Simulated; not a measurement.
# NaTiO2 (R-3m) in the unnamed code: convergence with xc grid

Aim: find how far xc grid must go before the results for NaTiO2 settle, at HSE06. This setting moves, with any that are tied to it; all else stays.

Program: the unnamed code. These are calculated values, not measurements. Logs are shortened: lines on timing, memory, paths and dates and some standing lists are left out, and cuts for length are marked.

**1. The crystal as given**

The structure is trigonal, space group R-3m (No. 166). The conventional cell has a = 3.013 Å, b = 3.013 Å, c = 16.197 Å, α = 90.00°, β = 90.00°, γ = 120.00°. Ti (site symmetry -3m) has 6 O at 2.07 Å as nearest neighbours. Na (site symmetry -3m) has 6 O at 2.35 Å as nearest neighbours. Around O (site symmetry 3m) lie 3 Ti at 2.07 Å and 3 Na at 2.35 Å.

The cell comes from a database or a generator and needn't be the stable form of this composition.

**2. With xc grid 1**

The input, input.yaml:

```yaml
crystal:
  lattice:
    - [1.50659145, 0.8698309792, 5.3990454898]
    - [-1.50659145, 0.8698309792, 5.3990454898]
    - [0.0, -1.7396619584, 5.3990454898]
  atoms:
    - { symbol: Ti, position: [0.5, 0.5, 0.5] }
    - { symbol: Na, position: [0.0, 0.0, 0.0] }
    - { symbol: O, position: [0.23619639, 0.23619639, 0.23619639] }
    - { symbol: O, position: [0.76380361, 0.76380361, 0.76380361] }
hamiltonian:
  xc: hse06
  pseudopotentials: { kind: paw }
kpoints:
  mp_grid: { grid: [5, 5, 5] }
scf:
  occupations: { method: cold, width: 0.05 }
output:
  forces: true
  stress: true
  eigenvalues: true
basis:
  xc_grid: 1
```

Potentials or basis: unnamed-code PAW.

Run with:

```
> dft run input.yaml --threads 2 --pin off --max-ram 5632MiB --backend cpu --events-out ev --progress --plain --runs-dir out
```

What it wrote:

```text
Warning: output.stress: scf.convergence.dr2_threshold = 1e-7 eV (the SCF's general default) is looser than the 4e-10 eV advised for a printed stress (1e-10 eV for each atom of the cell: 4). What an SCF threshold leaves in a stress goes as its square root, and in the free energy as the threshold itself, and one threshold admits the most on a small cell: of the crystals measured, under no hybrid functional and no lock of the moments, on runs that ended without the residual-converged pass, on stresses that held no estimate of that error, the worst erred by over 100 MPa in a component at 1e-7 eV an atom and by under 5 at 1e-10. Set scf.convergence.dr2_threshold to 4e-10 eV or tighter. The threshold is an SCF's pass mark: one that does not reach it within its budget of iterations ends unconverged, or closes short of it on a stop that the run arms, and scf.convergence.dr2_threshold's page says what that costs each kind of run
Warning: output.stress: scf.exx.energy_threshold = 1e-6 eV is looser than the 4e-8 eV advised for a stress under a hybrid functional (1e-8 eV for each atom of the cell: 4). Every SCF of the exchange loop can meet its threshold on dr2 while the loop round them stops early: no threshold on dr2 bounds what that leaves in the stress. Set scf.exx.energy_threshold to 4e-8 eV or tighter. The threshold is the loop's pass mark: a loop that does not reach it within its budget of cycles ends unconverged, and scf.exx.energy_threshold's page has the law
Warning: RAYON_NUM_THREADS=2 ignored (pool sized by the plan → 2); use --threads N
basis.fft_grid_basis auto: the FFT boxes are laid along the combinations [[1, 0, -1], [0, 1, -1], [0, 0, 1]] of the cell's own vectors, 3.013, 3.013 and 5.672 Å long. The dense box has 24×24×40 points. Along the cell's own vectors, as sized, it would have 40×40×40, 2.78 times as many. Of the 12 symmetry operations that the crystal satisfies within crystal.symmetry.tolerance (time reversal apart; of a slab, those that keep its plane) the dense box along the cell's own vectors carries 12, and the one as laid loses 8 of those. basis.fft_grid_basis: typed keeps the cell's own vectors: state it where this run's energies or levels are differenced outside the engine with another run's, or held beside a run that keeps those vectors.
Engine: dft, aarch64-unknown-linux-gnu
Pseudopotentials: kind: paw
Pseudopotential: Ti, paw, valence charge 12, recommended cutoff 420 eV (normal), Ti.paw
Pseudopotential: Na, paw, valence charge 9, recommended cutoff 420 eV (normal), Na.paw
Pseudopotential: O, paw, valence charge 6, recommended cutoff 420 eV (normal), O.paw
Functional definition: HSE06
  parameter a = 0.25
  parameter omega = 0.11/bohr
  exchange = pbe_x - a*pbe_x_sr(omega) + a*exact_x_sr(omega)
  correlation = pbe_c
Crystal: 4 atoms, lattice volume = 42.452 Å³
Basis set: ecut = 420 eV, 799 PW (Γ), FFT grids on a1−a3, a2−a3, a3
Bands: 21, of which v1, the nominal top of the filled ones, is band 17 counted from 1 (16 counted from 0)
Symmetry: 12 space group operations
Space group: R-3m (ITA 166), of the structure as read, at distance tolerance 3.5e-5 Å
k-points: 19 of 125
Non-local potential: Ti, projectors of the file, l = 0: 3, l = 1: 2, l = 2: 3, l = 3: 1
Non-local potential: Na, projectors of the file, l = 0: 3, l = 1: 2, l = 2: 1
Non-local potential: O, projectors of the file, l = 0: 2, l = 1: 2, l = 2: 1
PAW form: soft (Blöchl's): semilocal exchange-correlation on the pseudo side does not see the compensation charge
PAW frozen core: Ti, regenerated for the run's functional, and the local potential with it (the file was generated under x = pbe(κ = 0.804, μ = 0.2195149727645171), c = pbe(β = 0.06672455060314922))
PAW frozen core: Na, regenerated for the run's functional, and the local potential with it (the file was generated under x = pbe(κ = 0.804, μ = 0.2195149727645171), c = pbe(β = 0.06672455060314922))
PAW frozen core: O, regenerated for the run's functional, and the local potential with it (the file was generated under x = pbe(κ = 0.804, μ = 0.2195149727645171), c = pbe(β = 0.06672455060314922))
PAW one-centre angular grid: Ti, 590 points (default); XC on 64 Gauss nodes
PAW one-centre angular grid: Na, 110 points (default); XC on 96 Gauss nodes
PAW one-centre angular grid: O, 110 points (default); XC on 96 Gauss nodes
Initial density: superposition of atomic densities (neutral atoms: chi_scale 0, normalization atom), corrected by the library's trained network
Initial wavefunctions: pseudopotential atomic-orbital guess
Functional: x = pbe(κ = 0.804, μ = 0.2195149727645171), c = pbe(β = 0.06672455060314922), warm-up for x = pbe(κ = 0.804, μ = 0.2195149727645171) + 0.25 (exact − pbe) at short range (hse, ω = 0.20786987370883472 Å⁻¹), c = pbe(β = 0.06672455060314922); HSE06 as pw.x's `hse` composes it (authors' and Libxc's form: `xc: wpbeh`)
SCF iter   1: F=—  HF=-5125.737729 eV  |F-HF|=—  |Δ(HF+E_count)|=         —  Δρ=5.78e-3  dr2=6.46e-3  ethr=1.77e-3  ⟨swp⟩=4.9  Hψ=1514  notcnv=0
preconditioner: auto → none  [insulator: Δε(μ)=0.060 eV  Ē_g=14.612 eV  σ=0.050 eV  W_gap=0.62  n_scr=16 (ndim 8)  ℏωp=27.3 eV  f_vac=0.034  D(μ)=4.42/eV (n_scr^D=60)]
SCF iter   2: F=—  HF=-5125.737683 eV  |F-HF|=—  |Δ(HF+E_count)|=   4.58e-5  S|Δr|=    0.00e0  Δρ=3.69e-3  dr2=3.93e-3  ethr=1.96e-5  ⟨swp⟩=3.9  Hψ=1131  notcnv=0
SCF iter   3: F=—  HF=-5125.737341 eV  |F-HF|=—  |Δ(HF+E_count)|=   3.43e-4  S|Δr|=    0.00e0  Δρ=2.26e-3  dr2=1.77e-3  ethr=1.19e-5  ⟨swp⟩=3.7  Hψ=1004  notcnv=0
[... 34 lines left out ...]
  Residual-converged pass: ⟨swp⟩=3.7  Hψ=985  notcnv=0  max |occ|·‖R‖ = 2.7e-7 eV (tolerance 2.7e-7 eV)  dr2=4.44e-10  dr2_onsite=7.00e-11  max |Δocc| = 7.5e-13
hybrid outer 2: dexx = +3.052e-6 eV, tail = 2.78e-8 eV, Δε = 3.42e-3 eV (about 7.91e-5 eV left of the loop's levels), ΔF = 1.77e-2 eV/Å (tail 1.97e-3)
Exchange kernel: α = 0.2500, screened, ω = 0.2079 Å⁻¹, Wigner–Seitz truncation, v(0) = 1030.1819 eV·Å³, q-mesh 5×5×5, nearest image of the exchange supercell L = 15.07 Å, pair-density grid 18×18×40, without the augmentation charges, whose exchange is taken in its separable form by FFT convolution over the k-point mesh (the finest that the files' search goes to), smooth part of the exact exchange by density-matrix convolution
Frozen-core exchange: fock
SCF iter   1: F=—  HF=-5124.780986 eV  |F-HF|=—  |Δ(HF+E_count)|=         —  Δρ=3.30e-6  dr2=2.99e-9  ethr=4.21e-10  ⟨swp⟩=4.3  Hψ=984  notcnv=0
preconditioner: auto → none  [insulator: Δε(μ)=0.127 eV  Ē_g=17.172 eV  σ=0.050 eV  W_gap=0.61  n_scr=16 (ndim 8)  ℏωp=27.3 eV  f_vac=0.039  D(μ)=1.28/eV (n_scr^D=4)]
SCF iter   2: F=—  HF=-5124.780986 eV  |F-HF|=—  |Δ(HF+E_count)|=   2.83e-9  S|Δr|=    0.00e0  Δρ=2.56e-6  dr2=1.25e-9  ethr=7.41e-12  ⟨swp⟩=3.4  Hψ=1025  notcnv=0
SCF iter   3: F=-5124.780986 eV  HF=-5124.780986 eV  |F-HF|=2.12e-10  |Δ(HF+E_count)|=  4.52e-10  S|Δr|=    0.00e0  Δρ=1.24e-6  dr2=3.15e-10  ethr=3.51e-12  ⟨swp⟩=3.7  Hψ=841  notcnv=0
SCF 4 converged in 3 iterations: F = -5124.780986 eV  dr2 = 3.15e-10
  Residual-converged pass: ⟨swp⟩=2.9  Hψ=920  notcnv=0  max |occ|·‖R‖ = 2.6e-7 eV (tolerance 2.7e-7 eV)  dr2=3.20e-10  dr2_onsite=7.78e-11  max |Δocc| = 2.8e-12
hybrid outer 3: dexx = +3.231e-9 eV, tail = 8.04e-10 eV, Δε = 7.25e-5 eV (about 1.21e-5 eV left of the loop's levels), ΔF = 2.51e-4 eV/Å (tail 1.38e-4)
hybrid SCF converged: 3 outer / 15 inner (+8 warm-up), last move |dexx| = 3.23e-9 eV, tail = 8.04e-10 eV
Stability not checked: this state was not tested for a lower state beside it, because the functional holds exact exchange (a hybrid, or Hartree-Fock), whose exchange loop this test does not read (fock_operator; see scf.lower_state_search)
Free energy (F): -5124.780986 eV
Frozen-core exchange: fock
Harris-Foulkes:  -5124.780986 eV  (|F-HF|=2.12e-10)
Internal energy: -5124.780292 eV  (E = F + TS)
E sigma→0 (E₀):  -5124.780755 eV
Entropy (-TS):   -0.000693 eV (-0.173 meV/atom)
Fermi energy:    12.144756 eV
--- Per-component energies (eV) ---
  E_band       = -416.585449
  E_kinetic    = 748.915669
  E_local      = -2503.032375  (includes V_loc(G=0)·N_el)
  E_nonlocal   = 212.912613
  E_hartree    = 923.791867
  E_xc         = -230.805271
  E_vxc        = -290.415190  (∫ρ·V_xc dr)
  E_exx        = -121.506721  (= α·E_x^exact, valence–valence)
  E_paw        = -1558.790991  (= ΣΔE_a)
  E_vpaw       = -189.541653  (= ΣTr[D̂ρ^β])
  E_aug_tail   = 0.005018  (compensation charges beyond the density's cutoff)
  E_ewald      = -2596.010933
  E_core_change = -0.259170  (= ΣΔE_core)
  E_smearing   = -0.000693  (= −TS)
  E_closure    = 0.000000  (closes the sum)
  Σ components = -5124.780986   (vs F -5124.780986, Δ=9.09e-13)
--- Forces (eV/Å), atoms counted from 1 ---
  atom   1  Ti     0.00000000     0.00000000    -0.00000000
  atom   2  Na    -0.00000000     0.00000000    -0.00000000
  atom   3  O      0.00000000    -0.00000000    -0.20665448
  atom   4  O     -0.00000000     0.00000000     0.20665448
  max |Σ_I F_I| component: 4.17e-29 eV/Å
--- Stress (GPa, compression-positive) ---
       -5.620087       0.000000       0.000000
        0.000000      -5.620087      -0.000000
        0.000000      -0.000000       0.262093
  P = ⅓ Tr σ = -3.6594 GPa (-36.594 kbar)
--- Band table (eV; the first three rows and the last of 19) ---
  k-point 0: bands = ["-51.5504", "-45.4427", "-26.2452", "-25.9797", "-25.9797", "-15.6930", "-15.5433", "-15.5433", "-11.4521", "-10.0696", "2.7132", "4.6896", "4.6896", "6.4671", "6.9579", "6.9579", "12.2692", "12.2692", "13.2256", "14.3725", "15.6661"]
  k-point 1: bands = ["-51.5273", "-45.4350", "-26.1990", "-26.1713", "-26.0169", "-15.6604", "-15.6365", "-15.5603", "-11.0287", "-10.1959", "3.3353", "4.1290", "4.8600", "5.3073", "6.4686", "6.6393", "12.0183", "12.9592", "13.4397", "14.9052", "15.7139"]
  k-point 2: bands = ["-51.4899", "-45.4226", "-26.4795", "-26.1135", "-26.0770", "-15.7839", "-15.5989", "-15.5877", "-10.5562", "-10.1646", "3.1487", "3.9981", "4.6542", "4.9174", "5.8359", "6.0842", "11.5203", "13.8400", "13.9779", "15.5379", "15.9383"]
  k-point 18: bands = ["-51.5273", "-45.4350", "-26.1986", "-26.1714", "-26.0169", "-15.6720", "-15.6347", "-15.5602", "-10.8851", "-10.3384", "3.6225", "3.9696", "4.8909", "5.4444", "6.2832", "6.4241", "11.9138", "12.9583", "13.4504", "14.6182", "15.7472"]
```

Wall time 26 s (2 threads of Arm Neoverse V1, shared host); peak memory 1.2 GiB.

What came out:

* Free energy: -5124.7810 eV
* Pressure: -3.7 GPa
* Largest force: 0.207 eV/Å
* Band gap on the k mesh: none (metal or under the smearing width)

**3. With xc grid 2**

input.yaml, as its differences from that of step 2:

```diff
@@ -22,2 +22,2 @@
 basis:
-  xc_grid: 1
+  xc_grid: 2
```

Potentials or basis: unnamed-code PAW.

Run with:

```
> dft run input.yaml --threads 2 --pin off --max-ram 5632MiB --backend cpu --events-out ev --progress --plain --runs-dir out
```

Run time: 26 s. Hardware: 2 threads of Arm Neoverse V1, shared host; peak memory 1.2 GiB.

What came out:

| Quantity | Value |
| --- | --- |
| Free energy | -5124.7810 eV |
| Pressure | -3.7 GPa |
| Largest force | 0.206 eV/Å |
| Band gap on the k mesh | none (metal or under the smearing width) |

**4. With xc grid 3**

input.yaml, as its differences from that of step 3:

```diff
@@ -22,2 +22,2 @@
 basis:
-  xc_grid: 2
+  xc_grid: 3
```

Run with:

```
> dft run input.yaml --threads 2 --pin off --max-ram 5632MiB --backend cpu --events-out ev --progress --plain --runs-dir out
```

It took 26 s on 2 threads of Arm Neoverse V1, shared host; peak memory 1.2 GiB.

It converged, with:

```yaml
Free_energy: -5124.7810 eV
Pressure: -3.7 GPa
Largest_force: 0.206 eV/Å
Band_gap_on_the_k_mesh: none (metal or under the smearing width)
```

**5. With xc grid 4**

input.yaml, as its differences from that of step 4:

```diff
@@ -22,2 +22,2 @@
 basis:
-  xc_grid: 3
+  xc_grid: 4
```

Run with:

```
> dft run input.yaml --threads 2 --pin off --max-ram 5632MiB --backend cpu --events-out ev --progress --plain --runs-dir out
```

Run time: 27 s. Hardware: 2 threads of Arm Neoverse V1, shared host; peak memory 1.2 GiB.

Results (log left out):

* Free energy: -5124.7810 eV
* Pressure: -3.7 GPa
* Largest force: 0.206 eV/Å
* Band gap on the k mesh: none (metal or under the smearing width)

**6. With xc grid 5**

input.yaml, as its differences from that of step 5:

```diff
@@ -22,2 +22,2 @@
 basis:
-  xc_grid: 4
+  xc_grid: 5
```

Potentials or basis: unnamed-code PAW.

Run with:

```
> dft run input.yaml --threads 2 --pin off --max-ram 5632MiB --backend cpu --events-out ev --progress --plain --runs-dir out
```

It took 28 s on 2 threads of Arm Neoverse V1, shared host; peak memory 1.3 GiB.

The run converged. Its results:

- Free energy: -5124.7810 eV
- Pressure: -3.7 GPa
- Largest force: 0.206 eV/Å
- Band gap on the k mesh: none (metal or under the smearing width)

**7. The series at a glance**

| xc grid | energy less the tightest run, at zero smearing (meV/atom) | SCF cycles | CPU time (s) | peak memory (GiB) |
| --- | --- | --- | --- | --- |
| 1 | -0.01 | 23 | 49 | 1.2 |
| 2 | 0.00 | 23 | 49 | 1.2 |
| 3 | 0.00 | 22 | 49 | 1.2 |
| 4 | 0.00 | 22 | 50 | 1.2 |
| 5 | 0.00 | 22 | 52 | 1.3 |

Against the tightest run, the energy stays within 1 meV/atom from 1 on. The tightest run that finished is the yardstick and may itself not be fully converged.

Caveats: all runs use coarse meshes; an odd number of electrons without spin polarisation forces a metal; a magnetic or distorted state may lie lower; the PAW data sets come from PBE, with cores solved anew for the run's functional, which leaves a small shift of forces and pressure; the thresholds are loose for stress.
